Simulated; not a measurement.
Crystal: Li3Hg.

```
Hg Li
1.0
     0.00000    3.28050    3.28050
     3.28050    0.00000    3.28050
     3.28050    3.28050    0.00000
Hg Li
1 3
Cartesian
  0.0000 0.0000 0.0000
  3.2805 3.2805 3.2805
  4.9207 4.9207 4.9207
  1.6402 1.6402 1.6402
```

| Item | Value |
| --- | --- |
| Program | unnamed code |
| Task | single point |
| Functional | PBE |
| Potentials or basis | built-in PAW |
| Cutoff | 420 eV (not typed: the program's choice for these potentials) |
| k mesh | 7 × 7 × 7 |
| Occupations | fermi-dirac, width 0.05 eV |
| Spin | no spin polarisation |

On this cell: pressure -0.2 GPa; largest force zero by symmetry; band gap on the k mesh none (metal or under the smearing width).

The same run follows on a disturbed copy (atoms moved at random, drawn with an rms of 0.05 Å):

```
CELL_PARAMETERS angstrom
0.00000 3.28050 3.28050
3.28050 0.00000 3.28050
3.28050 3.28050 0.00000
ATOMIC_POSITIONS crystal
Hg 0.99994 0.99136 0.99773
Li 0.49520 0.50655 0.49454
Li 0.76062 0.73530 0.75110
Li 0.24262 0.25479 0.24086
```

Task: What does the disturbed cell give?

Result: The energy (extrapolated to zero smearing) moves by +2.0 meV/atom; pressure -0.2 GPa; largest force 0.147 eV/Å; band gap on the k mesh none (metal or under the smearing width).

Forces on the atoms (eV/Å):
```
Hg   0.018 -0.002  0.037
Li  -0.055  0.044 -0.023
Li   0.056 -0.136 -0.001
Li  -0.019  0.095 -0.013
```

Stress tensor (GPa, compression positive):
```
-0.18 -0.02  0.06
-0.02 -0.18 -0.02
 0.06 -0.02 -0.17
```

Run times: of two timed runs behind this (PBE single point; inputs of 4 atoms), the shorter took 0.75 s of wall time and the longer 13 s, on 2 threads of Arm Neoverse V2. Launch command: `dft run input.yaml --threads 2 --pin off --max-ram 5120MiB --backend cpu --events-out ev --progress --plain --runs-dir out`. The hosts were shared, and the program was a development build.
